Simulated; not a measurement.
# MgB2: the effect of target pressure

Crystal: MgB2.

```xyz
3
Lattice="3.0850 0.0000 0.0000 -1.5425 2.6717 0.0000 0.0000 0.0000 3.5230" Properties=species:S:1:pos:R:3 pbc="T T T"
Mg    0.0000    0.0000    0.0000
B     1.5425    0.8906    1.7615
B     0.0000    1.7811    1.7615
```

Alike in all runs:

```yaml
Program: an electronic-structure code
Task: relaxation of cell and atoms
Functional: PBEsol
Potentials_or_basis: built-in PAW
Cutoff: "420 eV (not typed: the program's choice for these potentials)"
k_mesh: 10 × 10 × 8
Occupations: fermi-dirac, width 0.05 eV
Spin: no spin polarisation
```

Each run relaxes the cell or the atoms first.

```csv
target pressure,relaxed volume (Å³/atom)
0 GPa,?
2 GPa,9.35
5 GPa,9.17
10 GPa,8.91
20 GPa,8.47
30 GPa,8.11
```

Q: What does the run with target pressure 0 GPa give?

A: Relaxed volume 9.47 Å³/atom.

Worked out: In Murnaghan's law V^(-B') rises as a straight line in P. The other rows fit best with B' = 3.4, V0 = 9.47 Å³/atom and B0 = 147 GPa, which gives 9.47 Å³/atom at 0 GPa, against the run's 9.47.

Caveats: the plane-wave basis is chosen anew once the cell has moved, so the energies of steps on either side of that aren't comparable; the PAW data sets come from PBE, with cores solved anew for the run's functional, which leaves a small shift of forces and pressure; the volume moved by over 15 % (some runs).

Cost: 6 timed runs behind this (PBEsol cell relaxation; inputs of 3 atoms) took 4.1 to 7.5 s of wall time each (median 7 s), on 2 threads of Arm Neoverse V1. Launch command: `dft run input.yaml --threads 2 --pin off --max-ram 5632MiB --backend cpu --events-out ev --progress --plain --runs-dir out`. The hosts were shared, so the times are rough. The program was a development build.
